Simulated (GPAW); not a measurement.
Crystal: TaS2.

```
Ta S
1.0
     3.35000    0.00000    0.00000
    -1.67500    2.90119    0.00000
     0.00000    0.00000    5.86000
Ta S
1 2
Direct
  0.00000 0.00000 0.00000
  0.66667 0.33333 0.75000
  0.33333 0.66667 0.25000
```

* Program: GPAW 26.7.0
* Task: relaxation of cell and atoms
* Functional: PBEsol
* Dispersion: D3
* Potentials or basis: PAW data sets generated in the run's folder for this functional
* Cutoff: 600 eV
* Basis: pw
* k mesh: 7 × 7 × 4
* Occupations: fermi-dirac, width 0.05 eV
* Spin: no spin polarisation

At the start: pressure 3.1 GPa; volume 18.98 Å³/atom.

How do energy, volume and symmetry change on relaxing?

Over 13 steps the energy falls by 34.9 meV/atom and the volume is 17.74 Å³/atom (-6.6 %); space group P-3m1 (No. 164, to 0.05 Å).

The path:
```csv
step,energy change (eV),largest force (eV/Å),pressure (GPa),volume (Å³)
1,0.0000,1.0352,3.08,56.95
2,-0.0316,0.6917,0.91,57.25
3,-0.0580,0.1352,-2.35,57.53
4,-0.0633,0.0576,-2.60,57.34
5,-0.0832,0.1572,-2.38,55.88
6,-0.0892,0.0896,-1.23,55.11
7,-0.0918,0.0533,0.01,54.61
8,-0.0928,0.0934,0.30,54.46
9,-0.0972,0.1998,1.16,53.84
10,-0.1012,0.2089,1.40,53.26
11,-0.1038,0.1132,0.81,53.06
12,-0.1047,0.0237,0.13,53.18
13,-0.1048,0.0009,0.00,53.21
```

Final structure:
```
Ta S
1.0
     3.29743    0.00000    0.00000
    -1.64871    2.85565    0.00000
     0.00000    0.00000    5.65110
Ta S
1 2
Cartesian
  0.0000 0.0000 0.0000
  1.6487 0.9519 4.1028
  0.0000 1.9038 1.5483
```

Caveat: the real-space grid changes only in steps as the cell moves.

Time and hardware: the PBEsol+D3 cell relaxation behind this (3 atoms in its input) needed 4.1 min on one thread of Intel Xeon Platinum 8259CL (Skylake/Cascade Lake). The host was shared, so the time is rough.
